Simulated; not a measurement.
CsMgI3 from CsI and MgI2, a reaction energy

Program: the Python package of the program (0.2.0).

Run as a notebook:

```python
from collections import Counter
import warnings

import dft as az
import numpy as np
```

```python
PHASES = {
    "CsMgI3 P6_3/mmc": (
        [[8.29722, 0.0, 0.0], [-4.14861, 7.1856, 0.0], [0.0, 0.0, 7.03483]],
        [
            ("Cs", [1 / 3, 2 / 3, 0.75]),
            ("Cs", [2 / 3, 1 / 3, 0.25]),
            ("Mg", [0.0, 0.0, 0.0]),
            ("Mg", [0.0, 0.0, 0.5]),
            ("I", [0.16302, 0.83698, 0.25]),
            ("I", [0.32604, 0.16302, 0.75]),
            ("I", [0.83698, 0.67396, 0.75]),
            ("I", [0.16302, 0.32604, 0.25]),
            ("I", [0.67396, 0.83698, 0.25]),
            ("I", [0.83698, 0.16302, 0.75]),
        ],
    ),
    "CsI Pm-3m": (
        [[4.5667, 0.0, 0.0], [0.0, 4.5667, 0.0], [0.0, 0.0, 4.5667]],
        [
            ("Cs", [0.0, 0.0, 0.0]),
            ("I", [0.5, 0.5, 0.5]),
        ],
    ),
    "MgI2 P-3m1": (
        [[4.14, 0.0, 0.0], [-2.07, 3.58535, 0.0], [0.0, 0.0, 6.88]],
        [
            ("Mg", [0.0, 0.0, 0.0]),
            ("I", [1 / 3, 2 / 3, 0.25]),
            ("I", [2 / 3, 1 / 3, 0.75]),
        ],
    ),
}
```

```python
def build(vectors, sites):
    crystal = az.Crystal(lattice=az.Lattice.of(vectors))
    for symbol, position in sites:
        crystal = crystal.atom(symbol, position)
    return crystal
```

```python
def compute(name, crystal):
    calc = (
        crystal.calculation()
        .scf(tolerance=1e-07)
        .basis(34 * az.Ry)
        .functional("pbesol")
        .kpoints(spacing=0.44)
        .occupations("gaussian", width=0.01)
        .stress()
    )
    calc = calc.relax(force_tolerance=0.02, cell=True)
    return calc.run(threads=1, backend="cpu")


def counts(outcome):
    return Counter(site.symbol for site in outcome.lattice.sites)
```

```python
def volume_per_atom(outcome):
    return abs(np.linalg.det(outcome.lattice.cell_ang)) / len(outcome.lattice.sites)

warnings.simplefilter("ignore")
```

```python
phases = {name: build(*cell) for name, cell in PHASES.items()}

done = {name: compute(name, crystal) for name, crystal in phases.items()}
```

```python
# cells of each reactant that make one cell of the product
elements = sorted(counts(done["CsMgI3 P6_3/mmc"]))
matrix = np.array([[counts(done[name])[e] for name in ("CsI Pm-3m", "MgI2 P-3m1")] for e in elements], float)
x = np.linalg.lstsq(matrix, [counts(done["CsMgI3 P6_3/mmc"])[e] for e in elements], rcond=None)[0]
energy = done["CsMgI3 P6_3/mmc"].report["energy_sigma0_ev"] - sum(k * done[name].report["energy_sigma0_ev"] for k, name in zip(x, ("CsI Pm-3m", "MgI2 P-3m1")))
n = len(done["CsMgI3 P6_3/mmc"].lattice.sites)
before = sum(k * len(done[name].lattice.sites) * volume_per_atom(done[name]) for k, name in zip(x, ("CsI Pm-3m", "MgI2 P-3m1"))) / n
print(f"{x[0]:.3f} cells of CsI Pm-3m + {x[1]:.3f} cells of MgI2 P-3m1 -> 1 cell of CsMgI3 P6_3/mmc")
print(f"reaction energy {1000 * energy / n:+.1f} meV/atom ({96.4853 * energy / n:+.2f} kJ per mole of atoms)")
print(f"volume per atom {before:.3f} -> {volume_per_atom(done['CsMgI3 P6_3/mmc']):.3f} A^3")
```

    2.000 cells of CsI Pm-3m + 2.000 cells of MgI2 P-3m1 -> 1 cell of CsMgI3 P6_3/mmc
    reaction energy -21.1 meV/atom (-2.04 kJ per mole of atoms)
    volume per atom 39.173 -> 40.286 A^3

The reaction energy is -21.1 meV an atom, so the product lies below the reactants. The volume per atom goes from 39.173 to 40.286 Å³ (+2.8 %).

What to keep in mind:
- The program warned that this SCF threshold is loose for forces or stresses.
- The cells come from databases of deposited and of computed structures, and not all need be stable phases.
- The reactants and the product are the structures named, not necessarily the lowest of each compound, so sign and change of volume hang on that choice. A semilocal functional's error on such energies is often 0.05 to 0.1 eV an atom, and 0.1 to 0.3 eV against gases such as O2 or F2.
- The script silences warnings, which a real study should read.
- Hardware and time: 59 s on 1 thread of Arm Neoverse V1, with other jobs on the host, peak memory 0.77 GiB.
